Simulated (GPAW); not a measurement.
Wanted: an ASE script for a GPAW 26.7.0 run.

* Task: relaxation of cell and atoms
* Functional: PBEsol
* Dispersion: D4
* Potentials or basis: PAW data sets generated in the run's folder for this functional
* Cutoff: 600 eV
* Basis: pw
* k mesh: 11 × 11 × 11
* Occupations: fermi-dirac, width 0.05 eV
* Spin: no spin polarisation
* Maxiter: 150
* Optimizer: BFGS
* Fmax: 0.02 eV/Å
* Max steps: 60
* Convergence: density=1e-05 forces=0.0001

Ag:

```
Ag
1.0
     0.00000    2.04275    2.04275
     2.04275    0.00000    2.04275
     2.04275    2.04275    0.00000
Ag
1
Direct
  0.00000 0.00000 0.00000
```

One way to write it, as run:

run.py

```python
from ase import Atoms
from ase.calculators.mixing import SumCalculator
from ase.filters import FrechetCellFilter
from ase.io import write
from ase.optimize import BFGS
from dftd4.ase import DFTD4
from gpaw import GPAW, PW, setup_paths

setup_paths.insert(0, '.')

atoms = Atoms(['Ag'],
              cell=[[0.0, 2.04275, 2.04275],
                    [2.04275, 0.0, 2.04275],
                    [2.04275, 2.04275, 0.0]],
              scaled_positions=[[0.0, 0.0, 0.0]],
              pbc=True)

calc = GPAW(mode=PW(600),
            xc='PBEsol',
            kpts={'size': (11, 11, 11), 'gamma': True},
            occupations={'name': 'fermi-dirac', 'width': 0.05},
            nbands=18,
            convergence={'density': 1e-05, 'forces': 0.0001},
            maxiter=150,
            txt='gpaw.txt')
atoms.calc = SumCalculator([calc, DFTD4(method='pbesol')])
opt = BFGS(FrechetCellFilter(atoms), trajectory='relax.traj', logfile='-')
done = opt.run(fmax=0.02, steps=60)
calc.write('gs.gpw')
write('result.traj', atoms)
print('Converged:', done)
print('Cell:', atoms.cell.cellpar().round(4))
print('Volume:', round(atoms.get_volume(), 4))
print(atoms.get_scaled_positions().round(5))
```

Potentials or basis: PAW data sets generated in the run's folder for this functional, pw.

Launch:

```bash
$ gpaw-setup -f PBEsol Ag
$ OMP_NUM_THREADS=1 python run.py
```

Results of the run:

* Relaxed volume: 16.21 Å³/atom
* Relaxed cell: a = 2.841 Å, b = 2.841 Å, c = 2.841 Å, α = 60.00°, β = 60.00°, γ = 60.00°
* Space group after relaxing (to 0.05 Å): Fm-3m (No. 225)
* Energy gained by relaxing: 16.2 meV/atom
* Ionic steps: 4
* Pressure after relaxing: 0.0 GPa
* Band gap on the k mesh: none (metal or under the smearing width)
* Dispersion energy per atom: -0.347 eV

Caveat: the real-space grid changes only in steps as the cell moves; pairwise dispersion overbinds metals, which lowers pressure and volume.

Run time: 47 s on 1 thread of Arm Neoverse V2, with other jobs on the host, peak memory 0.18 GiB.
